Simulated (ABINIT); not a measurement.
# TePt (R-3m) in ABINIT: notebook

Aim: see how the results for TePt move with the level of theory and the settings. Levels: PBEsol, LDA. Tasks: single point.

All numbers are computed with ABINIT 10.8.3 (patched build); they aren't measurements. Logs are shortened: lines on timing, memory, paths and dates and some standing lists are left out, and cuts for length are marked. The log counts tension as positive stress, the text compression.

## Step 1: The crystal as given

Symmetry: R-3m, No. 166, trigonal system. The conventional cell has a = 3.963 Å, b = 3.963 Å, c = 19.983 Å, α = 90.00°, β = 90.00°, γ = 120.00°. Pt (site symmetry 3m) is surrounded by 3 Te at 2.59 Å and 3 Pt at 2.72 Å. Te (site symmetry 3m) has 3 Pt at 2.59 Å as nearest neighbours.

## Step 2: Single point, PBEsol

File run.abi:

```
pp_dirpath "./"
pseudos "Pt.upf, Te.upf"

acell 3*1.0 Angstrom
rprim
     1.9815661262     1.1440577364     6.6610334788
    -1.9815661262     1.1440577364     6.6610334788
     0.0000000000    -2.2881154728     6.6610334788
ntypat 2
znucl 78 52
natom 4
typat 1 1 2 2
xcart
     0.0000000000     0.0000000000     4.8965487752
     0.0000000000     0.0000000000    32.8660381705
     0.0000000000     0.0000000000    15.1805599522
     0.0000000000     0.0000000000    22.5820269935

ecut 38.0

kptopt 1
ngkpt 6 6 6
nshiftk 1
shiftk 0.0 0.0 0.0

ixc -116133

nband 41
occopt 3
tsmear 0.05 eV

nstep 100
tolvrs 1.0e-10

iomode 3
prtwf 0
prtden 0
prteig 0
prtebands 0
enunit 2
```

Potentials or basis: PseudoDojo NC SR PBEsol v0.4.1 standard.

Started as:

```sh
> mpirun --bind-to none -np 4 abinit run.abi > log 2>&1
```

run.abo:

```text
.Version 10.8.3 of ABINIT
 Symmetries : space group R-3 m (#166); Bravais hR (rhombohedral)
================================================================================
 Values of the parameters that define the memory need of the present run
     intxc =       0    ionmov =       0      iscf =       7    lmnmax =       8
     lnmax =       8     mgfft =      75  mpssoang =       4    mqgrid =    3001
     natom =       4  nloc_mem =       1    nspden =       1   nspinor =       1
    nsppol =       1      nsym =      12    n1xccc =    2501    ntypat =       2
    occopt =       3   xclevel =       2
       mpw =        6861          nfft =      421875          nkpt =          32
================================================================================
================================================================================

--------------------------------------------------------------------------------
------------- Echo of variables that govern the present computation ------------
--------------------------------------------------------------------------------
 -outvars: echo values of preprocessed input variables --------
            acell      1.8897261259E+00  1.8897261259E+00  1.8897261259E+00 Bohr
              amu      1.95080000E+02  1.27600000E+02
             ecut      3.80000000E+01 Hartree
           enunit           2
              ixc     -116133
         kptrlatt        6    0    0      0    6    0      0    0    6
          kptrlen      4.49354073E+01
            natom           4
            nband          41
            ngfft          75      75      75
             nkpt          32
            nstep         100
             nsym          12
           ntypat           2
           occopt           3
           prtden           0
        prtebands           0
           prteig           0
            prtwf           0
            rprim      1.9815661262E+00  1.1440577364E+00  6.6610334788E+00
                      -1.9815661262E+00  1.1440577364E+00  6.6610334788E+00
                       0.0000000000E+00 -2.2881154728E+00  6.6610334788E+00
          spgroup         166
           tolvrs      1.00000000E-10
           tsmear      1.83746611E-03 Hartree
            typat      1  1  2  2
           xangst      1.1595608887E-17 -7.7544104894E-18  2.5911420222E+00
                       3.6023394665E-17 -8.3117974427E-17  1.7391958401E+01
                       3.8688705927E-17  3.6058890322E-19  8.0332063700E+00
                      -2.4195902409E-17 -9.5990463517E-17  1.1949894053E+01
            xcart      2.1912525060E-17 -1.4653712093E-17  4.8965487752E+00
                       6.8074350042E-17 -1.5707020781E-16  3.2866038170E+01
                       7.3111058367E-17  6.8141427112E-19  1.5180559952E+01
                      -4.5723628923E-17 -1.8139568675E-16  2.2582026994E+01
             xred      1.2966666661E-01  1.2966666661E-01  1.2966666661E-01
                       8.7033333271E-01  8.7033333271E-01  8.7033333271E-01
                       4.0199999973E-01  4.0199999973E-01  4.0199999973E-01
                       5.9799999959E-01  5.9799999959E-01  5.9799999959E-01
            znucl       78.00000   52.00000

================================================================================

 chkinp: Checking input parameters for consistency.

================================================================================
== DATASET  1 ==================================================================

--- !DatasetInfo
iteration_state: {dtset: 1, }
dimensions: {natom: 4, nkpt: 32, mband: 41, nsppol: 1, nspinor: 1, nspden: 1, mpw: 6861, }
cutoff_energies: {ecut:  38.0, pawecutdg:  -1.0, }
electrons: {nelect:   6.80000000E+01, charge:   0.00000000E+00, occopt:   3.00000000E+00, tsmear:   1.83746611E-03, }
meta: {optdriver: 0, ionmov: 0, optcell: 0, iscf: 7, paral_kgb: 0, }
...

 Real(R)+Recip(G) space primitive vectors, cartesian coordinates (Bohr,Bohr^-1):
 R(1)=  3.7446173  2.1619558 12.5875290  G(1)=  0.1335250  0.0770907  0.0264812
 R(2)= -3.7446173  2.1619558 12.5875290  G(2)= -0.1335250  0.0770907  0.0264812
 R(3)=  0.0000000 -4.3239116 12.5875290  G(3)=  0.0000000 -0.1541814  0.0264812
 Unit cell volume ucvol=  6.1142893E+02 bohr^3
 Angles (23,13,12)=  3.26815580E+01  3.26815580E+01  3.26815580E+01 degrees

 getcut: wavevector=  0.0000  0.0000  0.0000  ngfft=  75  75  75
         ecut(hartree)=     38.000   => boxcut(ratio)=   2.00368

[... 68 lines left out ...]
- [ -6.63779918E-19,   1.71236846E-19,  -6.26505830E-03, ]
- [  4.73712473E-20,   1.31092190E-18,  -2.08326984E-03, ]
- [ -4.73712473E-20,  -1.31092190E-18,   2.08326984E-03, ]
force_length_stats: {min:   2.08326984E-03, max:   6.26505830E-03, mean:   4.17416407E-03, }
...

 Integrated electronic density in atomic spheres:
 ------------------------------------------------
 Atom  Sphere_radius  Integrated_density
    1        2.00000         14.51798876
    2        2.00000         14.51798876
    3        2.00000         11.92117871
    4        2.00000         11.92117871
================================================================================

 ----iterations are completed or convergence reached----

 Mean square residual over all n,k,spin=   18.856E-08; max=  20.976E-05
 reduced coordinates (array xred) for    4 atoms
       0.129666666612      0.129666666612      0.129666666612
       0.870333332710      0.870333332710      0.870333332710
       0.401999999728      0.401999999728      0.401999999728
       0.597999999594      0.597999999594      0.597999999594
 rms dE/dt=  5.8766E-02; max dE/dt=  7.8862E-02; dE/dt below (all hartree)
    1      -0.078861602940     -0.078861602940     -0.078861602940
    2       0.078861602940      0.078861602940      0.078861602940
    3       0.026223219477      0.026223219477      0.026223219477
    4      -0.026223219477     -0.026223219477     -0.026223219477

 cartesian coordinates (angstrom) at end:
    1      0.00000000000000    -0.00000000000000     2.59114202215298
    2      0.00000000000000    -0.00000000000000    17.39195840069782
    3      0.00000000000000     0.00000000000000     8.03320637000115
    4     -0.00000000000000    -0.00000000000000    11.94989405284964

 cartesian forces (hartree/bohr) at end:
    1      0.00000000000000    -0.00000000000000     0.00626505829702
    2     -0.00000000000000     0.00000000000000    -0.00626505829702
    3      0.00000000000000     0.00000000000000    -0.00208326983767
    4     -0.00000000000000    -0.00000000000000     0.00208326983767
 frms,max,avg= 2.6953963E-03 6.2650583E-03   0.000E+00  0.000E+00  0.000E+00 h/b

 cartesian forces (eV/Angstrom) at end:
    1      0.00000000000000    -0.00000000000000     0.32216225071082
    2     -0.00000000000000     0.00000000000000    -0.32216225071082
    3      0.00000000000000     0.00000000000000    -0.10712604223692
    4     -0.00000000000000    -0.00000000000000     0.10712604223692
 frms,max,avg= 1.3860285E-01 3.2216225E-01   0.000E+00  0.000E+00  0.000E+00 e/A
 length scales=  1.889726125908  1.889726125908  1.889726125908 bohr
              =  1.000000000000  1.000000000000  1.000000000000 angstroms
 Fermi (or HOMO) energy (hartree) =   0.33278   Average Vxc (hartree)=  -0.43688
 Eigenvalues (hartree) for nkpt=  32  k points:
 kpt#   1, nband= 41, wtk=  0.00463, kpt=  0.0000  0.0000  0.0000 (reduced coord)
  -3.28996   -3.28918   -1.60796   -1.60796   -1.60322   -1.60322   -1.60174   -1.59801
  -1.03814   -1.03814   -1.03798   -1.03798   -1.03724   -1.03724   -1.03717   -1.03717
  -1.03699   -1.03693   -0.15871   -0.10177    0.08168    0.13031    0.13031    0.15557
   0.15557    0.17194    0.22077    0.22077    0.26050    0.26050    0.26888    0.35783
   0.35783    0.36436    0.37807    0.43797    0.43797    0.50047    0.55612    0.56722
   0.56722
      occupation numbers for kpt#   1
   2.00000    2.00000    2.00000    2.00000    2.00000    2.00000    2.00000    2.00000
   2.00000    2.00000    2.00000    2.00000    2.00000    2.00000    2.00000    2.00000
   2.00000    2.00000    2.00000    2.00000    2.00000    2.00000    2.00000    2.00000
   2.00000    2.00000    2.00000    2.00000    2.00000    2.00000    2.00000    0.00000
   0.00000    0.00000    0.00000    0.00000    0.00000    0.00000    0.00000    0.00000
   0.00000
 prteigrs : prtvol=0 or 1, do not print more k-points.

 Fermi (or HOMO) energy (eV) =   9.05540   Average Vxc (eV)= -11.88804
 Eigenvalues (   eV  ) for nkpt=  32  k points:
 kpt#   1, nband= 41, wtk=  0.00463, kpt=  0.0000  0.0000  0.0000 (reduced coord)
 -89.52440  -89.50323  -43.75492  -43.75492  -43.62583  -43.62583  -43.58552  -43.48402
 -28.24915  -28.24915  -28.24488  -28.24488  -28.22479  -28.22479  -28.22281  -28.22281
 -28.21806  -28.21618   -4.31868   -2.76923    2.22270    3.54590    3.54590    4.23321
   4.23321    4.67877    6.00738    6.00738    7.08854    7.08854    7.31656    9.73713
   9.73713    9.91474   10.28783   11.91788   11.91788   13.61860   15.13283   15.43483
  15.43483
 prteigrs : prtvol=0 or 1, do not print more k-points.

--- !EnergyTerms
iteration_state     : {dtset: 1, }
comment             : Components of total free energy in Hartree
kinetic             :  1.88647563336536E+02
hartree             :  1.16999475143719E+02
xc                  : -9.61247918323447E+01
Ewald energy        : -2.87854159198020E+02
psp_core            :  1.40946247668392E+01
local_psp           : -3.62707427102493E+02
non_local_psp       : -4.35723024821246E+01
internal            : -4.70517017367887E+02
'-kT*entropy'       : -8.07935835043475E-04
total_energy        : -4.70517825303722E+02
total_energy_eV     : -1.28034422799586E+04
band_energy         : -4.78140086459144E+01
...

 Cartesian components of stress tensor (hartree/bohr^3)
  sigma(1 1)= -5.09589131E-06  sigma(3 2)=  0.00000000E+00
  sigma(2 2)= -5.09589217E-06  sigma(3 1)=  0.00000000E+00
  sigma(3 3)=  1.69056652E-05  sigma(2 1)=  0.00000000E+00

-Cartesian components of stress tensor (GPa)         [Pressure= -6.5843E-02 GPa]
- sigma(1 1)= -1.49926299E-01  sigma(3 2)=  0.00000000E+00
- sigma(2 2)= -1.49926324E-01  sigma(3 1)=  0.00000000E+00
- sigma(3 3)=  4.97381843E-01  sigma(2 1)=  0.00000000E+00

== END DATASET(S) ==============================================================
================================================================================

 -outvars: echo values of variables after computation  --------
            acell      1.8897261259E+00  1.8897261259E+00  1.8897261259E+00 Bohr
           etotal     -4.7051782530E+02
            fcart      6.6377991760E-19 -1.7123684575E-19  6.2650582970E-03
                      -6.6377991760E-19  1.7123684575E-19 -6.2650582970E-03
                       4.7371247272E-20  1.3109219006E-18 -2.0832698377E-03
                      -4.7371247272E-20 -1.3109219006E-18  2.0832698377E-03
            rprim      1.9815661262E+00  1.1440577364E+00  6.6610334788E+00
                      -1.9815661262E+00  1.1440577364E+00  6.6610334788E+00
                       0.0000000000E+00 -2.2881154728E+00  6.6610334788E+00
           strten     -5.0958913115E-06 -5.0958921731E-06  1.6905665218E-05
                       0.0000000000E+00  0.0000000000E+00  0.0000000000E+00
           xangst      1.1595608887E-17 -7.7544104894E-18  2.5911420222E+00
                       3.6023394665E-17 -8.3117974427E-17  1.7391958401E+01
                       3.8688705927E-17  3.6058890322E-19  8.0332063700E+00
                      -2.4195902409E-17 -9.5990463517E-17  1.1949894053E+01
             xred      1.2966666661E-01  1.2966666661E-01  1.2966666661E-01
                       8.7033333271E-01  8.7033333271E-01  8.7033333271E-01
                       4.0199999973E-01  4.0199999973E-01  4.0199999973E-01
                       5.9799999959E-01  5.9799999959E-01  5.9799999959E-01
 Calculation completed.
```

It took 12 min on 4 MPI ranks of Intel Xeon at 2.50GHz (Skylake/Cascade Lake), shared host; peak memory 0.88 GiB.

What came out:

```
Free energy                                           : -12803.4423 eV
Pressure                                              : -0.1 GPa
Largest force                                         : 0.322 eV/Å
Band gap on the k mesh                                : none (metal or under the smearing width)
Valence electrons inside the program's atomic spheres : Pt 14.52; Te 11.92
```

Forces on the atoms (eV/Å):
```
Pt   0.000  0.000  0.322
Pt   0.000  0.000 -0.322
Te   0.000  0.000 -0.107
Te   0.000  0.000  0.107
```

Stress tensor (GPa, compression positive):
```
 0.15  0.00  0.00
 0.00  0.15  0.00
 0.00  0.00 -0.50
```

The run has no spin-orbit coupling, so splittings on Pt, Te are missing.

(Part 1 of 2 ends here.)
